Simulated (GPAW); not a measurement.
CuCl:

```xyz
4
Lattice="3.9100 0.0000 0.0000 -1.9550 3.3862 0.0000 0.0000 0.0000 6.4200" Properties=species:S:1:pos:R:3 pbc="T T T"
Cu    1.9550    1.1287    3.2100
Cu    0.0000    2.2574    0.0000
Cl    1.9550    1.1287    5.6817
Cl    0.0000    2.2574    2.4717
```

Base run:

| Item | Value |
| --- | --- |
| Program | GPAW 26.7.0 |
| Functional | PBEsol |
| Potentials or basis | PAW data sets generated in the run's folder for this functional |
| Cutoff | 600 eV |
| Basis | pw |
| k mesh | 7 × 7 × 4 |
| Occupations | fermi-dirac, width 0.05 eV |
| Spin | no spin polarisation |

Its results: band gap on the k mesh 0.34 eV, direct; pressure -5.5 GPa; largest force 0.039 eV/Å.

The run is repeated on the same cell with these changes: hubbard terms from none to Cu d U = 4 eV. What comes out?

Band gap on the k mesh 1.19 eV, direct; pressure -4.4 GPa; largest force 0.069 eV/Å.

The U term pushes filled and empty states of the shell apart.

Caveats: with these Cu and Au data sets, volumes or pressures lay over 1.5 % or 2 GPa off other programs in two to four cells of ten.

Wall times with 4 atoms in the input: PBEsol+U band structure, 4.6 min; PBEsol band structure, 5.7 min. They ran on one thread of Intel Xeon at 2.5 GHz (Skylake/Cascade Lake). The times give a sense of scale, and aren't a controlled comparison. The hosts were shared with other jobs, which can slow a run.
